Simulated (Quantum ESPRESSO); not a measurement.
# Sn3Se (P1) in Quantum ESPRESSO: reference runs

How does Sn3Se come out in PBE? The cell is run as given.

Everything below comes from runs of Quantum ESPRESSO 7.5. Logs are shortened: lines on timing, memory, paths and dates and some standing lists are left out, and cuts for length are marked.

## (1) Starting point

The typed cell holds 4 atoms: a = 5.351 Å, b = 5.291 Å, c = 5.340 Å, α = 58.48°, β = 58.31°, γ = 58.87°.

The cell comes from a database or a generator and needn't be the stable form of this composition.

## (2) Single point, PBE

pw.in reads:

```
&CONTROL
  calculation = 'scf'
  prefix = 'pwscf'
  outdir = './tmp'
  pseudo_dir = './pseudo'
  tprnfor = .true.
  tstress = .true.
  disk_io = 'low'
/
&SYSTEM
  ibrav = 0
  nat = 4
  ntyp = 2
  ecutwfc = 60
  ecutrho = 480
  nbnd = 33
  occupations = 'smearing'
  smearing = 'fd'
  degauss = 0.00367493
/
&ELECTRONS
  conv_thr = 8d-10
  electron_maxstep = 120
  mixing_beta = 0.5
/
ATOMIC_SPECIES
Sn   118.7100 Sn_pbe_v1.uspp.F.UPF
Se    78.9710 Se_pbe_v1.uspp.F.UPF
CELL_PARAMETERS angstrom
   0.0673428500    3.8080432200    3.7581241800
   3.7495132100    0.0942431300    3.7312239000
   3.7592779600    3.7909076900    0.0844783900
ATOMIC_POSITIONS crystal
Sn     0.2362829500    0.2614729400    0.2363499000
Sn     0.7665945900    0.7319778400    0.7459913700
Sn     0.5189852300    0.5073278800    0.5183071600
Se     0.9781372300    0.9992213500    0.9993515700
K_POINTS automatic
6 6 6 0 0 0
```

pp_density.in reads:

```
&INPUTPP
  prefix = 'pwscf'
  outdir = './tmp'
  filplot = 'density.dat'
  plot_num = 0
/
&PLOT
  nfile = 1
  filepp(1) = 'density.dat'
  iflag = 3
  output_format = 6
  fileout = 'density.cube'
/
```

pp_potential.in reads:

```
&INPUTPP
  prefix = 'pwscf'
  outdir = './tmp'
  filplot = 'potential.dat'
  plot_num = 11
/
&PLOT
  nfile = 1
  filepp(1) = 'potential.dat'
  iflag = 3
  output_format = 6
  fileout = 'potential.cube'
/
```

Potentials or basis: SSSP 1.3 efficiency PBE.

Launch:

```console
$ OMP_NUM_THREADS=1 pw.x -in pw.in > pw.out
$ OMP_NUM_THREADS=1 pp.x -in pp_density.in > pp_density.out
$ OMP_NUM_THREADS=1 pp.x -in pp_potential.in > pp_potential.out
```

pw.out:

```text
This program is part of the open-source Quantum ESPRESSO suite
     for quantum simulation of materials; please cite
[... 6 lines left out ...]
     --------------------
     sticks:   dense  smooth     PW     G-vecs:    dense   smooth      PW
     Sum        3305    1653    487               123853    43787    6951

     Using Slab Decomposition

     bravais-lattice index     =            0
     lattice parameter (alat)  =      10.1112  a.u.
     unit-cell volume          =     697.3920 (a.u.)^3
     number of atoms/cell      =            4
     number of atomic types    =            2
     number of electrons       =        48.00
     number of Kohn-Sham states=           33
     kinetic-energy cutoff     =      60.0000  Ry
     charge density cutoff     =     480.0000  Ry
     scf convergence threshold =      8.0E-10
     mixing beta               =       0.5000
     number of iterations used =            8  plain     mixing
     Exchange-correlation= SLA  PW   PBE  PBE
                           (   1   4   3   4   0   0   0)

     celldm(1)=  10.111223  celldm(2)=   0.000000  celldm(3)=   0.000000
     celldm(4)=   0.000000  celldm(5)=   0.000000  celldm(6)=   0.000000

     crystal axes: (cart. coord. in units of alat)
               a(1) = (   0.012586   0.711700   0.702371 )
               a(2) = (   0.700761   0.017613   0.697343 )
               a(3) = (   0.702586   0.708498   0.015788 )

     reciprocal axes: (cart. coord. in units 2 pi/alat)
               b(1) = ( -0.731938  0.709840  0.717597 )
               b(2) = (  0.720974 -0.731181  0.727974 )
               b(3) = (  0.717323  0.716566 -0.738938 )

     PseudoPot. # 1 for Sn read from file:
     Sn_pbe_v1.uspp.F.UPF
     Pseudo is Ultrasoft + core correction, Zval = 14.0
     Generated by new atomic code, or converted to UPF format
     Using radial grid of  891 points,  6 beta functions with:
                l(1) =   0
                l(2) =   0
                l(3) =   1
                l(4) =   1
                l(5) =   2
                l(6) =   2
     Q(r) pseudized with  6 coefficients,  rinner =    1.200   1.200   1.200
                                                       1.200   1.200

     PseudoPot. # 2 for Se read from file:
     Se_pbe_v1.uspp.F.UPF
     Pseudo is Ultrasoft + core correction, Zval =  6.0
     Generated by new atomic code, or converted to UPF format
     Using radial grid of  877 points,  6 beta functions with:
                l(1) =   0
                l(2) =   0
                l(3) =   1
                l(4) =   1
                l(5) =   2
                l(6) =   2
     Q(r) pseudized with  8 coefficients,  rinner =    1.300   1.300   1.300
                                                       1.300   1.300

     atomic species   valence    mass     pseudopotential
     Sn               14.00   118.71000     Sn( 1.00)
     Se                6.00    78.97100     Se( 1.00)

     No symmetry found

   Cartesian axes

     site n.     atom                  positions (alat units)
         1        Sn     tau(   1) = (   0.3522601   0.3402214   0.3520262  )
         2        Sn     tau(   2) = (   1.0467133   1.0870113   1.0606513  )
         3        Sn     tau(   3) = (   0.7262031   0.7455171   0.7264849  )
         4        Se     tau(   4) = (   1.4146571   1.4217784   1.3995932  )

     number of k points=   112  Fermi-Dirac smearing, width (Ry)=  0.0037

     Number of k-points >= 100: set verbosity='high' to print them.

     Dense  grid:   123853 G-vectors     FFT dimensions: (  72,  72,  72)

     Smooth grid:    43787 G-vectors     FFT dimensions: (  50,  50,  50)

     Initial potential from superposition of free atoms

     starting charge      44.9998, renormalised to      48.0000
     Starting wfcs are   31 randomized atomic wfcs +    2 random wfcs

     Self-consistent Calculation

     iteration #  1     ecut=    60.00 Ry     beta= 0.50
     Davidson diagonalization with overlap
     ethr =  1.00E-02,  avg # of iterations =  6.4

     total energy              =    -532.61242766 Ry
     estimated scf accuracy    <       2.75684380 Ry

     iteration #  2     ecut=    60.00 Ry     beta= 0.50
     Davidson diagonalization with overlap
     ethr =  5.74E-03,  avg # of iterations =  2.0

     total energy              =    -533.14203793 Ry
     estimated scf accuracy    <       0.52902205 Ry

     iteration #  3     ecut=    60.00 Ry     beta= 0.50
     Davidson diagonalization with overlap
     ethr =  1.10E-03,  avg # of iterations =  2.0

     total energy              =    -533.28418462 Ry
     estimated scf accuracy    <       0.14553419 Ry

     iteration #  4     ecut=    60.00 Ry     beta= 0.50
     Davidson diagonalization with overlap
     ethr =  3.03E-04,  avg # of iterations =  2.1

     total energy              =    -533.30534990 Ry
     estimated scf accuracy    <       0.00266665 Ry

     iteration #  5     ecut=    60.00 Ry     beta= 0.50
     Davidson diagonalization with overlap
     ethr =  5.56E-06,  avg # of iterations =  6.8

     total energy              =    -533.30566409 Ry
     estimated scf accuracy    <       0.00031032 Ry

     iteration #  6     ecut=    60.00 Ry     beta= 0.50
     Davidson diagonalization with overlap
     ethr =  6.46E-07,  avg # of iterations =  2.4

     total energy              =    -533.30570585 Ry
     estimated scf accuracy    <       0.00001409 Ry

     iteration #  7     ecut=    60.00 Ry     beta= 0.50
     Davidson diagonalization with overlap
     ethr =  2.94E-08,  avg # of iterations =  4.4

     total energy              =    -533.30571272 Ry
     estimated scf accuracy    <       0.00000112 Ry

     iteration #  8     ecut=    60.00 Ry     beta= 0.50
     Davidson diagonalization with overlap
     ethr =  2.34E-09,  avg # of iterations =  2.1

     total energy              =    -533.30571290 Ry
     estimated scf accuracy    <       0.00000007 Ry

     iteration #  9     ecut=    60.00 Ry     beta= 0.50
     Davidson diagonalization with overlap
     ethr =  1.49E-10,  avg # of iterations =  2.8

     total energy              =    -533.30571292 Ry
     estimated scf accuracy    <          6.7E-09 Ry

     iteration # 10     ecut=    60.00 Ry     beta= 0.50
     Davidson diagonalization with overlap
     ethr =  1.39E-11,  avg # of iterations =  2.3

     total energy              =    -533.30571292 Ry
     estimated scf accuracy    <          2.0E-09 Ry

     iteration # 11     ecut=    60.00 Ry     beta= 0.50
     Davidson diagonalization with overlap
     ethr =  4.15E-12,  avg # of iterations =  2.0

     End of self-consistent calculation

     Number of k-points >= 100: set verbosity='high' to print the bands.

     the Fermi energy is    10.0835 ev

!    total energy              =    -533.30571292 Ry
     estimated scf accuracy    <          6.1E-11 Ry
     smearing contrib. (-TS)   =      -0.00235917 Ry
     internal energy E=F+TS    =    -533.30335376 Ry

     The total energy is F=E-TS. E is the sum of the following terms:
     one-electron contribution =    -170.87395334 Ry
     hartree contribution      =     119.41168144 Ry
     xc contribution           =    -172.36439823 Ry
     ewald contribution        =    -309.47668363 Ry

     convergence has been achieved in  11 iterations

     Forces acting on atoms (cartesian axes, Ry/au):

     atom    1 type  1   force =    -0.00245931    0.00831721   -0.00052599
     atom    2 type  1   force =     0.00337100    0.00111408    0.00457883
     atom    3 type  1   force =    -0.00858471   -0.02070738   -0.01175029
     atom    4 type  2   force =     0.00767302    0.01127609    0.00769744

     Total force =     0.031542     Total SCF correction =     0.000004

     Computing stress (Cartesian axis) and pressure

          total   stress  (Ry/bohr**3)                   (kbar)     P=       10.05
   0.00005837   0.00001095  -0.00002077            8.59        1.61       -3.06
   0.00001095   0.00008140   0.00001414            1.61       11.97        2.08
  -0.00002077   0.00001414   0.00006526           -3.06        2.08        9.60

=------------------------------------------------------------------------------=
   JOB DONE.
=------------------------------------------------------------------------------=
```

It took 4.1 min on 1 thread of Intel Xeon 6975P-C (Granite Rapids), shared host; peak memory 0.77 GiB.

What came out:

| Quantity | Value |
| --- | --- |
| Free energy | -7255.9939 eV |
| Pressure | 1.0 GPa |
| Largest force | 0.651 eV/Å |
| Band gap on the k mesh | none (metal or under the smearing width) |

Forces on the atoms (eV/Å):
```
Sn  -0.063  0.214 -0.014
Sn   0.087  0.029  0.118
Sn  -0.221 -0.532 -0.302
Se   0.197  0.290  0.198
```

Stress tensor (GPa, compression positive):
```
 0.86  0.16 -0.31
 0.16  1.20  0.21
-0.31  0.21  0.96
```
